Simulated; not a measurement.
Fe3Si: a bulk modulus from differences

It was relaxed at this level from a cell as deposited in COD.

Theory: DFT PBE, scalar-relativistic, plane waves, PAW. Plane waves to 420 eV, a 14×14×14 mesh through Γ for the 4-atom cell and 0.10 eV Gaussian smearing; collinear spin.

```
Fe Si
1.0
     0.00000    2.80092    2.80092
     2.80092    0.00000    2.80092
     2.80092    2.80092    0.00000
Fe Si
3 1
Direct
  0.50000 0.50000 0.50000
  0.25000 0.25000 0.25000
  0.75000 0.75000 0.75000
  0.00000 0.00000 0.00000
```

The cell was set to several volumes, with shape and atoms relaxed at each where symmetry leaves them free. Pressure is positive in compression, and energies count from the lowest row. No row has a gap on its mesh.

| row | V (Å³/atom) | P (GPa) | ΔE (meV/atom) | largest moment (μB) |
| --- | --- | --- | --- | --- |
| 1 | 9.668 | 35.69 | 130.2 | 2.31 |
| 2 | 9.998 | ? | ? | ? |
| 3 | 10.328 | 14.78 | 29.6 | 2.42 |
| 4 | 10.657 | 6.90 | 7.2 | 2.48 |
| 5 | 10.987 | 0.01 | 0.0 | 2.53 |
| 6 | 11.316 | -5.99 | 6.2 | 2.56 |
| 7 | 11.646 | -11.03 | 24.0 | 2.58 |
| 8 | 12.086 | -15.49 | 61.6 | 2.58 |

**Question.** Find B = −V·ΔP/ΔV from rows 4 and 6 and from rows 1 and 3, and from the two its slope B′ and its value B0 at zero pressure.

**Answer.** Rows 4 and 6 give −(10.657 + 11.316)/2 × (-5.99 − (6.90))/(11.316 − 10.657) = 214.9 GPa at a mean pressure of 0.46 GPa. Rows 1 and 3 give −(9.668 + 10.328)/2 × (14.78 − (35.69))/(10.328 − 9.668) = 316.8 GPa at a mean pressure of 25.23 GPa. So B′ = (316.8 − 214.9)/(25.23 − (0.46)) = 4.11 and B0 = 214.9 − 4.11 × (0.46) = 213.0 GPa. A third-order Birch–Murnaghan fit to all the energies gives B0 = 211.6 GPa and B′ = 4.0.

**Question.** Estimate the pressure and energy of row 2.

**Answer.** From row 5, V0 = 10.987 × (1 + (0.01)/213.0) = 10.988 Å³/atom. Murnaghan's form P = (B0/B′)·[(V0/V)^B′ − 1] gives (213.0/4.11) × [(10.988/9.998)^4.11 − 1] = 24.57 GPa; the computed pressure is 24.03 GPa, so the estimate is off by +0.54 GPa. The work of compression from row 3, with the mean of the two pressures, gives ΔE = 29.6 + (24.57 + 14.78)/2 × (10.328 − 9.998)/160.2 × 1000 = 70.1 meV/atom (1 eV/Å³ = 160.2 GPa); the computed value is 69.4 meV/atom. Its largest moment is 2.36 μB.

Another magnetic order may lie lower. All volumes keep the k mesh of the relaxed cell. Symmetry constrained the relaxation, so the result can be a saddle point.

Wall times with 4 atoms in the input, where recorded: PBE single point (7 runs), 62 to 76 s each; PBE cell relaxation, 2.9 min. They ran on one thread of Intel Xeon at 2.5 GHz (Skylake/Cascade Lake). Launch command: `dft run input.yaml --threads 1 --pin off --max-ram 2560MiB --backend cpu --events-out ev --progress --plain --runs-dir out`. This isn't a like-for-like benchmark. The hosts were shared, and the program was a development build.
